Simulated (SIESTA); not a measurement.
The system is TiRh.

```
Rh Ti
1.0
     2.98800    0.00000    0.00000
     0.00000    2.98800    0.00000
     0.00000    0.00000    3.35000
Rh Ti
1 1
Direct
  0.00000 0.00000 0.00000
  0.50000 0.50000 0.50000
```

Base run:

* Program: SIESTA 5.4.2
* Functional: PBEsol
* Potentials or basis: PseudoDojo 0.4 standard (PBEsol files)
* Basis: SZ (energy shift 0.003 Ry)
* Grid cutoff: 800 Ry
* Energy shift: 0.003 Ry
* k mesh: 9 × 9 × 8
* Occupations: fermi-dirac, width 0.05 eV
* Spin: no spin polarisation

Its results: band gap on the k mesh none (metal or under the smearing width); pressure -5.3 GPa.

Q: The run is repeated on the same cell with these changes: basis from SZ (energy shift 0.003 Ry) to SZP (energy shift 0.003 Ry). What comes out?

A: Band gap on the k mesh none (metal or under the smearing width); pressure -2.4 GPa.

Caveats: the basis of atomic orbitals isn't converged, which shifts pressures, moduli and gaps; the basis has no polarisation orbitals (some runs).

Of two timed runs behind this (PBEsol band structure; inputs of 2 atoms), the shorter took 24 s of wall time and the longer 67 s, on one thread of Arm Neoverse V1. Launch command: `siesta TiRh.fdf > TiRh.out 2>&1`. The hosts were shared with other jobs.
